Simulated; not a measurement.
A plane-wave DFT run (scalar-relativistic PAW potentials unless the input names others): input and command.

```yaml
crystal:
  lattice:
    - [0.0, 2.989224533, 2.989224533]
    - [2.989224533, 0.0, 2.989224533]
    - [2.989224533, 2.989224533, 0.0]
  atoms:
    - { symbol: Ag, position: [0.0, 0.0, 0.0], spin: 2.0 }
    - { symbol: I, position: [0.75, 0.75, 0.75] }
basis:
  ecutwfc: 420
kpoints:
  mp_grid: { grid: [8, 8, 8] }
hamiltonian:
  xc: lda
scf:
  occupations: { method: fixed }
  max_iter: 100
output:
  forces: true
  eigenvalues: true
  stress: true
```

```bash
dft run input.yaml --threads 1 --pin off --max-ram 1228MiB --backend cpu --events-out ev --progress --plain --runs-dir out
```

Problem. What is wrong with this input?

Solution. The program refuses it, because of a moment without spin polarisation (crystal.atoms[0].spin: not typed → 2.0). Without that key it is accepted.

Abridged log:
```
Error: inconsistent input (magnetization.spin_polarized): false but per-atom `spin:`, `per_species`, `initial_magnetization`, `magnetic_field`, or `spin_locking` is set
```